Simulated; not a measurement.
# Te2Mo: relaxation of cell and atoms with RPBE+D3(BJ)

Aim: the relaxation of cell and atoms of Te2Mo with RPBE+D3(BJ).

All numbers are computed with an electronic-structure code; they aren't measurements. Logs are shortened: lines on timing, memory, paths and dates and some standing lists are left out, and cuts for length are marked.

**1. The structure**

The cell holds a slab with vacuum, 9 atoms: a = 3.562 Å, b = 3.562 Å, c = 31.563 Å, α = 90.00°, β = 90.00°, γ = 120.00°.

**2. Relaxation of cell and atoms, RPBE+D3(BJ)**

input.yaml reads:

```yaml
crystal:
  lattice:
    - [3.5624185427, 0.0, 0.0]
    - [-1.7812092714, 3.0851449569, 0.0]
    - [0.0, 0.0, 31.56326574]
  atoms:
    - { symbol: Te, position: [0.0, 0.0, 0.05676208] }
    - { symbol: Te, position: [0.3333333333, 0.6666666667, 0.28898622] }
    - { symbol: Te, position: [0.3333333333, 0.6666666667, 0.82440425] }
    - { symbol: Te, position: [0.3333333333, 0.6666666667, 0.17559575] }
    - { symbol: Te, position: [0.3333333333, 0.6666666667, 0.71101378] }
    - { symbol: Te, position: [0.0, 0.0, 0.94323792] }
    - { symbol: Mo, position: [0.3333333333, 0.6666666667, 0.0] }
    - { symbol: Mo, position: [0.0, 0.0, 0.23230601] }
    - { symbol: Mo, position: [0.0, 0.0, 0.76769399] }
hamiltonian:
  xc: rpbe
  pseudopotentials: { kind: paw }
  dispersion: d3bj
kpoints:
  mp_grid: { grid: [7, 7, 1] }
scf:
  occupations: { method: fermi_dirac, width: 0.05 }
output:
  forces: true
  stress: true
  eigenvalues: true
  write_density: true
  write_potential: true
  elf: true
  volumetric_format: npy
relax:
  f_tol: 0.01
  max_steps: 40
  cell: { stress_tol: 0.05 }
```

Potentials or basis: built-in PAW.

Launch:

```
$ dft run input.yaml --threads 4 --pin off --max-ram 11264MiB --backend cpu --events-out ev --progress --plain --runs-dir out
```

Log:

```text
Warning: RAYON_NUM_THREADS=4 ignored (pool sized by the plan → 4); use --threads N
Engine: dft, aarch64-unknown-linux-gnu
Pseudopotentials: kind: paw
Pseudopotential: Te, paw, valence charge 16, recommended cutoff 420 eV (normal), Te.paw
Pseudopotential: Mo, paw, valence charge 14, recommended cutoff 420 eV (normal), Mo.paw
Functional definition: RPBE
  parameter kappa = 0.804
  parameter beta = 0.06672455060314922
  exchange = rpbe_x(kappa = kappa, mu = beta*pi^2/3)
  correlation = pbe_c(beta = beta)
Crystal: 9 atoms, lattice volume = 346.899 Å³
Basis set: ecut = 420 eV, 6699 PW (Γ), exchange–correlation on 48×48×432 points (8 copies of the dense FFT grid, shifted against one another)
Bands: 83, of which v1, the nominal top of the filled ones, is band 69 counted from 1 (68 counted from 0)
Symmetry: 12 space group operations
Space group: P-6m2 (ITA 187), of the structure as read, at distance tolerance 7.0e-5 Å
k-points: 8 of 49 (time reversal used)
Non-local potential: Te, projectors of the file, l = 0: 2, l = 1: 2, l = 2: 2, l = 3: 2
Non-local potential: Mo, projectors of the file, l = 0: 3, l = 1: 2, l = 2: 2, l = 3: 1
PAW form: soft (Blöchl's): semilocal exchange-correlation on the pseudo side does not see the compensation charge
PAW frozen core: Te, regenerated for the run's functional, and the local potential with it (the file was generated under x = pbe(κ = 0.804, μ = 0.2195149727645171), c = pbe(β = 0.06672455060314922))
PAW frozen core: Mo, regenerated for the run's functional, and the local potential with it (the file was generated under x = pbe(κ = 0.804, μ = 0.2195149727645171), c = pbe(β = 0.06672455060314922))
PAW one-centre angular grid: Te, 590 points (default); XC on 64 Gauss nodes
PAW one-centre angular grid: Mo, 590 points (default); XC on 64 Gauss nodes
Initial density: superposition of atomic densities (neutral atoms: chi_scale 0, normalization atom), corrected by the library's trained network
Initial wavefunctions: pseudopotential atomic-orbital guess
Functional: x = rpbe, c = pbe(β = 0.06672455060314922)
SCF iter   1: F=—  HF=-56846.609077 eV  |F-HF|=—  |Δ(HF+E_count)|=         —  Δρ=4.17e-3  dr2=1.23e-1  ethr=1.77e-3  ⟨swp⟩=8.8  Hψ=2725  notcnv=0  defer=1
preconditioner: auto → Resta (q_TF=auto, 2.340 Å⁻¹)  ε∞=5.3  [insulator: Δε(μ)=1.123 eV  Ē_g=7.045 eV  σ=0.050 eV  W_gap=1.00  n_scr=88 (ndim 8)  ℏωp=14.7 eV  f_vac=0.327  D(μ)=0.00/eV (n_scr^D=0)  ε∞_Penn≈5.3  vacuum switching on, ρ_ref=3.6e-3 e/Å³]
SCF iter   2: F=—  HF=-56846.615141 eV  |F-HF|=—  |Δ(HF+E_count)|=   6.06e-3  Δρ=2.44e-3  dr2=2.85e-2  ethr=8.88e-5  ⟨swp⟩=2.8  Hψ=1056  notcnv=0  defer=25
SCF iter   3: F=—  HF=-56846.616895 eV  |F-HF|=—  |Δ(HF+E_count)|=   1.75e-3  Δρ=1.51e-3  dr2=4.67e-3  ethr=2.06e-5  ⟨swp⟩=2.0  Hψ=730  notcnv=0  defer=25
SCF iter   4: F=—  HF=-56846.620422 eV  |F-HF|=—  |Δ(HF+E_count)|=   3.53e-3  Δρ=6.47e-4  dr2=3.48e-3  ethr=3.38e-6  ⟨swp⟩=2.1  Hψ=835  notcnv=0  defer=25
SCF iter   5: F=—  HF=-56846.620575 eV  |F-HF|=—  |Δ(HF+E_count)|=   1.52e-4  Δρ=1.25e-4  dr2=1.03e-4  ethr=2.52e-6  ⟨swp⟩=2.0  Hψ=730  notcnv=0  defer=25
[... 521 lines left out ...]
basis re-selected at this cell: Δ(F+E_penalty+E_count) = +1.422e-2 eV, ΔP = -0.014 GPa vs the last step (what re-selecting the basis moved, of the pressure what is left beyond the Pulay correction that the steps carried, after the strain that the cell walked since its last selection, with what the two solves' SCF thresholds leave and, on support functions, any second-order correction that the steps lacked; it is no measure of the basis error at this ecutwfc). The dense FFT grid was sized anew with the basis: this SCF ran on 24×24×135 points, the steps before it on 24×24×216, so part of this shift can come from that change (see relax.cell in the input reference). This SCF's stress stands 9.37e-3 GPa from its target on what of the cell is left free (relax.cell.stress_tol is 5.00e-2 GPa) and its largest allowed force component is 2.86e-3 eV/Å (relax.f_tol is 1.00e-2 eV/Å): within both
SCF converged after 7 iterations
Free energy (F): -56852.259711 eV
Harris-Foulkes:  -56852.259711 eV  (|F-HF|=1.46e-11)
Internal energy: -56852.232115 eV  (E = F + TS)
E sigma→0 (E₀):  -56852.245913 eV
Entropy (-TS):   -0.027596 eV (-3.066 meV/atom)
Fermi energy:    18.844665 eV
--- Per-component energies (eV) ---
  E_band       = -965.461471
  E_kinetic    = 2465.478254
  E_local      = -8753.189813  (includes V_loc(G=0)·N_el)
  E_nonlocal   = -1433.828732
  E_hartree    = 5405.727381
  E_xc         = -1321.599393
  E_vxc        = -1344.427163  (∫ρ·V_xc dr)
  E_paw        = -37656.417465  (= ΣΔE_a)
  E_vpaw       = -2710.947818  (= ΣTr[D̂ρ^β])
  E_aug_tail   = -0.000770  (compensation charges beyond the density's cutoff)
  E_ewald      = -15523.044480
  E_disp       = -34.849943  (pairwise vdW)
  E_core_change = -0.507154  (= ΣΔE_core)
  E_smearing   = -0.027596  (= −TS)
  E_closure    = 0.000000  (closes the sum)
  Σ components = -56852.259711   (vs F -56852.259711, Δ=0.00e0)
--- Forces (eV/Å), atoms counted from 1 ---
  atom   1  Te     0.00000000    -0.00000000     0.00015188
  atom   2  Te    -0.00000000     0.00000000     0.00286160
  atom   3  Te    -0.00000000     0.00000000    -0.00138536
  atom   4  Te    -0.00000000     0.00000000     0.00138536
  atom   5  Te    -0.00000000     0.00000000    -0.00286160
  atom   6  Te     0.00000000    -0.00000000    -0.00015188
  atom   7  Mo     0.00000000     0.00000000     0.00000000
  atom   8  Mo     0.00000000    -0.00000000    -0.00107788
  atom   9  Mo     0.00000000    -0.00000000     0.00107788
  max |Σ_I F_I| component: 3.93e-17 eV/Å
--- Stress (GPa, compression-positive) ---
        0.002107      -0.000000       0.000000
       -0.000000       0.002107       0.000000
        0.000000       0.000000      -0.009369
  P = ⅓ Tr σ = -0.0017 GPa (-0.017 kbar)
--- Band table (eV; the first three rows and the last of 8) ---
  k-point 0: bands = ["-42.1412", "-42.1370", "-42.1370", "-18.9448", "-18.9448", "-18.9376", "-18.9376", "-18.8940", "-18.8940", "-18.8938", "-18.8938", "-18.8724", "-18.8690", "-18.8592", "-18.8592", "-18.8505", "-18.8505", "-18.8245", "-18.8244", "-18.7994", "-18.7994", "-18.7986", "-18.7986", "-18.7876", "-18.7876", "-18.7873", "-18.7873", "-18.6969", "-18.6834", "-18.6812", "-18.6812", "-18.6782", "-18.6782", "-16.5671", "-16.5671", "-16.5468", "-16.0444", "-16.0444", "-16.0229", "-16.0229", "-16.0229", "-16.0229", "2.6489", "2.9039", "3.8172", "4.2853", "4.7235", "5.2742", "10.5259", "11.6439", "12.2500", "14.1566", "14.6067", "15.8388", "16.8653", "16.9094", "16.9094", "16.9632", "16.9632", "16.9636", "16.9636", "17.9329", "17.9329", "17.9848", "17.9848", "18.0225", "18.0225", "18.5482", "18.7803", "22.2682", "22.2682", "22.2871", "22.2871", "22.8867", "22.8867", "23.0502", "23.0502", "23.3973", "23.3973", "23.4115", "23.4115", "24.7281", "26.4503"]
  k-point 1: bands = ["-42.1327", "-42.1285", "-42.1285", "-18.9454", "-18.9427", "-18.9299", "-18.9228", "-18.8968", "-18.8967", "-18.8799", "-18.8792", "-18.8697", "-18.8675", "-18.8635", "-18.8625", "-18.8587", "-18.8532", "-18.8173", "-18.8171", "-18.8049", "-18.8045", "-18.8002", "-18.7992", "-18.7913", "-18.7909", "-18.7735", "-18.7732", "-18.6919", "-18.6884", "-18.6880", "-18.6836", "-18.6805", "-18.6755", "-16.5357", "-16.5356", "-16.5160", "-16.1268", "-16.1051", "-16.1051", "-16.0617", "-16.0401", "-16.0401", "3.0690", "3.3008", "4.2202", "4.6710", "5.0853", "5.5759", "10.9753", "11.9687", "12.5699", "14.2516", "14.7494", "15.9682", "16.1524", "16.1672", "16.3191", "16.3831", "17.1634", "17.2505", "17.2588", "17.3101", "17.3575", "17.4622", "17.5307", "17.5922", "17.8451", "18.1625", "18.5522", "20.6063", "21.0218", "21.0982", "21.3225", "21.5708", "21.6456", "21.6569", "21.7859", "22.3569", "22.8042", "23.0862", "23.3654", "24.6827", "25.6347"]
  k-point 2: bands = ["-42.1134", "-42.1093", "-42.1093", "-18.9591", "-18.9485", "-18.9055", "-18.9049", "-18.8984", "-18.8937", "-18.8899", "-18.8812", "-18.8708", "-18.8606", "-18.8600", "-18.8505", "-18.8453", "-18.8452", "-18.8198", "-18.8196", "-18.8028", "-18.8024", "-18.8017", "-18.8010", "-18.7897", "-18.7895", "-18.7408", "-18.7404", "-18.7109", "-18.7074", "-18.6884", "-18.6854", "-18.6703", "-18.6569", "-16.4661", "-16.4661", "-16.4477", "-16.3076", "-16.2854", "-16.2854", "-16.1005", "-16.0787", "-16.0786", "4.2877", "4.4491", "5.3551", "5.7709", "6.1113", "6.4185", "12.0098", "12.4498", "13.0419", "13.5553", "13.6163", "14.1321", "14.1632", "14.9257", "15.0163", "15.7027", "15.9993", "16.2458", "16.4856", "16.6348", "16.7889", "16.9136", "16.9399", "17.0304", "17.9645", "18.2452", "18.3359", "19.2601", "19.8807", "19.8923", "20.3173", "20.7243", "21.1177", "21.1319", "21.2076", "22.1363", "22.4205", "22.6672", "23.3993", "23.7948", "23.9546"]
  k-point 7: bands = ["-42.0918", "-42.0877", "-42.0877", "-18.9528", "-18.9145", "-18.9081", "-18.8982", "-18.8896", "-18.8866", "-18.8851", "-18.8839", "-18.8783", "-18.8731", "-18.8589", "-18.8532", "-18.8443", "-18.8412", "-18.8265", "-18.8211", "-18.8092", "-18.8015", "-18.7775", "-18.7773", "-18.7667", "-18.7664", "-18.7382", "-18.7374", "-18.7166", "-18.7131", "-18.7042", "-18.7011", "-18.6546", "-18.6410", "-16.3893", "-16.3892", "-16.3876", "-16.3721", "-16.3653", "-16.3652", "-16.2638", "-16.2414", "-16.2414", "6.9457", "6.9779", "7.4931", "7.7095", "7.8299", "7.9074", "11.7700", "11.8198", "11.8679", "12.0709", "12.2351", "12.5168", "13.0014", "13.1141", "13.6371", "13.7563", "13.9238", "14.0684", "14.4697", "15.4139", "15.6146", "15.8071", "15.9822", "16.5449", "17.3696", "17.6852", "17.9626", "18.8354", "19.2753", "19.4628", "20.2450", "20.3182", "20.3992", "21.0445", "21.4732", "21.5357", "22.6725", "22.9792", "23.4879", "23.6512", "23.7720"]
--- Relaxed structure (33 steps of the walk, 31 accepted, 1 SCFs on fresh bases) ---
  F+E_penalty+E_count = -56852.25971145 eV   max|allowed force component| = 2.862e-3 eV/Å   (the final SCF, on the basis selected at the relaxed cell)
  cell:  # Å, volume = 168.8896 Å³
    - [3.1366956625356632, 2.5417680554459513e-11, 0.0]
    - [-1.568347831289844, 2.7164581276836364, 0.0]
    - [0.0, 0.0, 19.82108902586179]
  atoms:
    - { symbol: Te, position: [0.0, -2.1701890401338497e-17, 0.09565847453701903] }
    - { symbol: Te, position: [0.3333333333333333, 0.6666666666666666, 0.4138545593472696] }
    - { symbol: Te, position: [0.3333333333333333, 0.6666666666666666, 0.7773700200539018] }
    - { symbol: Te, position: [0.3333333333333333, 0.6666666666666666, 0.2226299799460978] }
    - { symbol: Te, position: [0.3333333333333333, 0.6666666666666666, 0.5861454406527301] }
    - { symbol: Te, position: [1.5407439555097887e-33, -2.1701890401338497e-17, 0.9043415254629809] }
    - { symbol: Mo, position: [0.3333333333333333, 0.6666666666666666, -3.297612148755062e-19] }
    - { symbol: Mo, position: [0.0, -2.1701890401338497e-17, 0.3182485639615187] }
    - { symbol: Mo, position: [0.0, -2.1701890401338497e-17, 0.681751436038481] }
```

It took 5.5 min on 4 threads of Arm Neoverse V1, shared host; peak memory 0.97 GiB.

Results:

```
Free energy                            : -56852.2597 eV
Relaxed volume                         : 18.77 Å³/atom
Relaxed cell                           : a = 3.137 Å, b = 3.137 Å, c = 19.821 Å, α = 90.00°, β = 90.00°, γ = 120.00°
Space group after relaxing (to 0.05 Å) : P-6m2 (No. 187)
Energy gained by relaxing              : 626.5 meV/atom
Ionic steps                            : 32
Band gap on the k mesh                 : none (metal or under the smearing width)
```

Forces on the atoms (eV/Å):
```
Te   0.000  0.000  0.000
Te   0.000  0.000  0.003
Te   0.000  0.000 -0.001
Te   0.000  0.000  0.001
Te   0.000  0.000 -0.003
Te   0.000  0.000  0.000
Mo   0.000  0.000  0.000
Mo   0.000  0.000 -0.001
Mo   0.000  0.000  0.001
```

The path:
```
step  energy change (eV)  largest force (eV/Å)  volume (Å³)
   1              0.0000                1.2095       346.90
   2             -2.1074                1.5604       307.54
   3             -3.7306                0.5501       277.94
   4             -4.5082                0.9702       254.99
   5             -5.0973                0.2831       242.54
   6             -5.1299                0.2356       239.46
   7             -5.1321                0.0116       239.36
   8             -5.1324                0.0033       238.83
   9             -5.1336                0.0480       236.21
  10             -5.1365                0.0673       231.39
  11             -5.1402                0.0595       226.64
  12             -5.1444                0.0619       221.99
  13             -5.1490                0.0903       217.42
  14             -5.1557                0.0582       213.76
  15             -5.1622                0.0626       208.94
  16             -5.1678                0.0135       207.85
  17             -5.1726                0.0246       205.90
  18             -5.1808                0.0454       203.04
  19             -5.1940                0.0777       199.29
  20             -5.2107                0.1004       195.70
  21             -5.2319                0.1303       192.13
  22             -5.2582                0.1562       188.76
  23             -5.2907                0.1208       185.67
  24             -5.3300                0.2400       182.17
  25             -5.3808                0.1247       179.57
  26             -5.4468                0.1927       176.60
  27             -5.5109                0.4367       172.73
  28             -5.5876                0.3076       172.08
  29             -5.6432                0.1078       168.31
  30             -5.6529                0.0188       168.83
  31             -5.6530                0.0019       168.89
  32             -5.6388                0.0029       168.89
```

Final structure:
```yaml
crystal:
  lattice:
    - [3.13670, 0.00000, 0.00000]
    - [-1.56835, 2.71646, 0.00000]
    - [0.00000, 0.00000, 19.82109]
  atoms:
    - { symbol: Te, position: [0.00000, 0.00000, 0.09566] }
    - { symbol: Te, position: [0.33333, 0.66667, 0.41385] }
    - { symbol: Te, position: [0.33333, 0.66667, 0.77737] }
    - { symbol: Te, position: [0.33333, 0.66667, 0.22263] }
    - { symbol: Te, position: [0.33333, 0.66667, 0.58615] }
    - { symbol: Te, position: [0.00000, 0.00000, 0.90434] }
    - { symbol: Mo, position: [0.33333, 0.66667, 0.00000] }
    - { symbol: Mo, position: [0.00000, 0.00000, 0.31825] }
    - { symbol: Mo, position: [0.00000, 0.00000, 0.68175] }
```

Caveat: the volume moved by over 15 %; the plane-wave basis is chosen anew once the cell has moved, so the energies of steps on either side of that aren't comparable; the PAW data sets come from PBE, with cores solved anew for the run's functional, which leaves a small shift of forces and pressure.
